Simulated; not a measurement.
**BiF$_{5}$: ab initio molecular dynamics**

Method: DFT PBE+D3(BJ), scalar-relativistic, plane waves, PAW. Cutoff 420 eV, shifted (0.5, 0.5, 0.5 steps) 2×2×2 k-points, Fermi–Dirac smearing of 0.22 eV. The mesh is coarse. Spin–orbit coupling is left out, which can shift energies with elements as heavy as these. No spin polarisation.

18 atoms, starting at 1.10 times the perfect crystal's volume (space group I4/m, the cell as given, not relaxed at this level); Nosé–Hoover thermostat at 2600 K, fixed cell; 29 steps of 2 fs. The run is short and not equilibrated.

First frame:

```
Bi F
1.0
     6.79344    0.00000    0.00000
     0.00000    6.79344    0.00000
    -3.39672   -3.39672    6.54827
Bi F
3 15
Direct
  0.00000 0.00000 0.00000
  0.33333 0.33333 0.66667
  0.66667 0.66667 0.33333
  0.93367 0.55767 0.33333
  0.26700 0.89100 0.00000
  0.60033 0.22433 0.66667
  0.55767 0.39967 0.33333
  0.89100 0.73300 0.00000
  0.22433 0.06633 0.66667
  0.73300 0.10900 0.00000
  0.06633 0.44233 0.66667
  0.39967 0.77567 0.33333
  0.10900 0.26700 0.00000
  0.44233 0.60033 0.66667
  0.77567 0.93367 0.33333
  0.16667 0.16667 0.33333
  0.50000 0.50000 0.00000
  0.83333 0.83333 0.66667
```

```yaml
Mean_temperature_over_the_second_half: 987 K
Mean_pressure_over_the_second_half_kinetic_part_included: 0.2 GPa
Mean_potential_energy_above_the_perfect_crystal_as_given_at_volume_ratio_1;_besides_heat_the_difference_comes_from_the_volume_10_%_larger_and_the_crystal's_own_forces_of_up_to_2.46_eV/Å_and_pressure_of_13.1_GPa;_its_own_run_had_another_smearing_without_effect_beside_its_gap: 135 meV/atom
Drift_of_the_conserved_energy_over_the_run: 0.47 meV/atom
Mean-square_drift_of_Bi_from_first_to_last_step_mean_shift_of_all_atoms_removed: 0.06 Å²
Mean-square_drift_of_F_from_first_to_last_step_mean_shift_of_all_atoms_removed: 0.34 Å²
```

Pair distribution functions g(r), second half of the run, up to half the cell's height:

```
r (Å) Bi-F  F-F
 1.85   0.0  0.0
 1.95   4.3  0.0
 2.05   7.8  0.0
 2.15   4.9  0.0
 2.25   2.1  0.1
 2.35   1.5  1.8
 2.45   0.8  1.4
 2.55   0.1  1.0
 2.65   0.0  2.1
 2.75   0.0  1.9
 2.85   0.0  1.8
 2.95   0.3  1.9
```

Along the run (potential energy from its first value; pressure with the kinetic part):

| t (fs) | T (K) | ΔE_pot (meV/atom) | P (GPa) |
| --- | --- | --- | --- |
| 0.0 | 2600 | 0.0 | 4.7 |
| 2.0 | 2556 | 5.4 | 5.0 |
| 4.0 | 2468 | 16.2 | 5.2 |
| 6.0 | 2349 | 30.9 | 5.3 |
| 8.0 | 2218 | 47.1 | 5.3 |
| 10.0 | 2095 | 62.4 | 5.0 |
| 12.0 | 1993 | 74.9 | 4.6 |
| 14.0 | 1914 | 84.5 | 3.9 |
| 16.0 | 1853 | 92.2 | 3.1 |
| 18.0 | 1795 | 99.4 | 2.2 |
| 20.0 | 1730 | 107.5 | 1.3 |
| 22.0 | 1652 | 117.4 | 0.5 |
| 24.0 | 1559 | 129.2 | -0.2 |
| 26.0 | 1456 | 142.2 | -0.8 |
| 28.0 | 1347 | 155.9 | -1.2 |
| 30.0 | 1241 | 169.5 | -1.5 |
| 32.0 | 1142 | 182.1 | -1.6 |
| 34.0 | 1054 | 193.4 | -1.6 |
| 36.0 | 980 | 203.0 | -1.5 |
| 38.0 | 920 | 210.8 | -1.2 |
| 40.0 | 876 | 216.8 | -0.9 |
| 42.0 | 848 | 220.9 | -0.6 |
| 44.0 | 834 | 223.2 | -0.2 |
| 46.0 | 838 | 223.5 | 0.3 |
| 48.0 | 858 | 221.9 | 0.8 |
| 50.0 | 896 | 218.1 | 1.3 |
| 52.0 | 953 | 212.1 | 1.7 |
| 54.0 | 1028 | 204.1 | 2.2 |
| 56.0 | 1118 | 194.4 | 2.5 |
| 58.0 | 1220 | 183.4 | 2.9 |

Wall-clock times with 18 atoms in the input: PBE+D3(BJ) single point, 3.3 s; PBE+D3(BJ) dynamics run, 71 s. They ran on 4 threads (processor not recorded). Launch command: `dft run input.yaml --threads 4 --pin off --max-ram 5120MiB --backend cpu --events-out ev --progress --plain --runs-dir out`. The times give a sense of scale, and aren't a controlled comparison. The program was a development build.
